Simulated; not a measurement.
Intrinsic anomalous Hall conductivity of MnRh — the program, plane waves and PAW

Space group Pm-3m (No. 221), 2 atoms in the cell of the first input below: a = 3.044 Å, b = 3.044 Å, c = 3.044 Å, α = 90.00°, β = 90.00°, γ = 90.00°.

The structure is a measured one, not always of the ambient phase, taken without relaxation (pressure -2.1 GPa with this functional, without spin–orbit coupling). Functional: PBE.

Spin up, the majority, lies along +z, so the magnetisation points along −z and signs are opposite to those quoted for a magnetisation along +z. Input of the Wannier step:

```yaml
crystal:
  lattice:
    - [3.0439996696, 0.0, 0.0]
    - [0.0, 3.0439996696, 0.0]
    - [0.0, 0.0, 3.0439996696]
  atoms:
    - { symbol: Mn, position: [0.0, 0.0, 0.0], spin: 3.6, spin_axis: [0.0, 0.0, 1.0] }
    - { symbol: Rh, position: [0.5, 0.5, 0.5] }
  symmetry: { detect: false, analysis: as_solved }
basis:
  ecutwfc: 420
  ecutrho_ratio: 4
kpoints:
  mp_grid: { grid: [8, 8, 8] }
hamiltonian:
  xc: pbe
scf:
  occupations: { method: gaussian, width: 0.05 }
  lower_state_search: "off"
  n_extra_bands: 52
output:
  forces: true
  stress: true
  eigenvalues: true
  populations: true
  wannier:
    kmesh: [6, 6, 6]
    projections:
      - { site: 0, l: s, shell: 4 }
      - { site: 0, l: p, shell: 4 }
      - { site: 0, l: d, shell: 3 }
      - { site: 1, l: s, shell: 5 }
      - { site: 1, l: p, shell: 5 }
      - { site: 1, l: d, shell: 4 }
    minimise: true
    stability_check: false
    conv_tol: 1.0e-06
    disentanglement:
      window: [4.848, 61.348]
      frozen_window: [9.348, 19.848]
      conv_tol: 1.0e-08
    ahc:
      kmesh: [24, 24, 24]
      sigma_tolerance_s_per_cm: 15.0
      fermi_levels: [18.1484, 18.2484, 18.3484, 18.4484, 18.5484]
magnetization:
  noncollinear: true
  spin_orbit: true
checkpoint:
  read: start.run
  write: ck
  compress: false
  write_wavefunctions: false
  write_every: 100000
```

```bash
dft run input.yaml --threads 8 --pin off --max-ram 15360MiB --backend cpu --events-out ev --progress --plain --runs-dir out
```

start.run is the saved state of an earlier run of the same cell.

Time: 4.7 min on 8 threads of Intel(R) Xeon(R) Platinum 8259CL CPU @ 2.50GHz (Skylake/Cascade Lake), on a shared host, peak memory 2.5 GiB.

Question: How large is σ_xy nearest the Fermi level, and how far do rigid shifts from -0.22 to 0.18 eV move it?

Answer: -580 S/cm (the program's sign) at -0.022 eV from this run's Fermi level; over the shifts it runs from -603 to -367 S/cm.

| shift (eV) | σ_yz | σ_zx | σ_xy (S/cm) | larger of the sampling and near-crossing errors |
| --- | --- | --- | --- | --- |
| -0.222 | 6 | 6 | -367 | 15 |
| -0.122 | -1 | -1 | -597 | 15 |
| -0.022 | 0 | -5 | -580 | 15 |
| 0.078 | -1 | 2 | -600 | 15 |
| 0.178 | -2 | 0 | -603 | 15 |

Cell spin moment 4.12 μB in this run and 4.09 μB in the scalar-relativistic run on the 12×12×12 mesh. σ changes sign with the magnetisation. Symmetry was switched off, so components that the crystal's symmetry forbids show the noise of the model.

Caveats: coarse Wannier mesh, not compared with a finer one; parallel moments were imposed and no other order was compared; the order found in nature may be another, or none; some levels not converged; the ferromagnetic state is metallic at this level, and the k-mesh was not tested.

The Hall response is large and almost flat from a shift of -0.122 eV upwards, where the differences are comparable to the listed errors. Only the lowest level departs clearly, with the magnitude falling to 367 S/cm. The forbidden components stay within the error, so this drop is well above the noise.

Intrinsic Hall conductivity arises from Berry curvature, which is concentrated where spin–orbit coupling opens small gaps between bands that would otherwise cross. Exchange splitting, mainly from Mn 3d, removes the spin degeneracy, while Rh 4d states probably supply much of the spin–orbit coupling through hybridisation. The drop suggests that states between the two lowest levels carry a substantial net curvature of the same sign as the total, whereas contributions higher up are small or largely cancel. The value is therefore insensitive to small upward shifts of the Fermi level, but not to larger downward ones.

None of this carries over to a collinear antiferromagnetic order that keeps time reversal combined with a lattice translation, since the anomalous Hall conductivity then vanishes by symmetry.
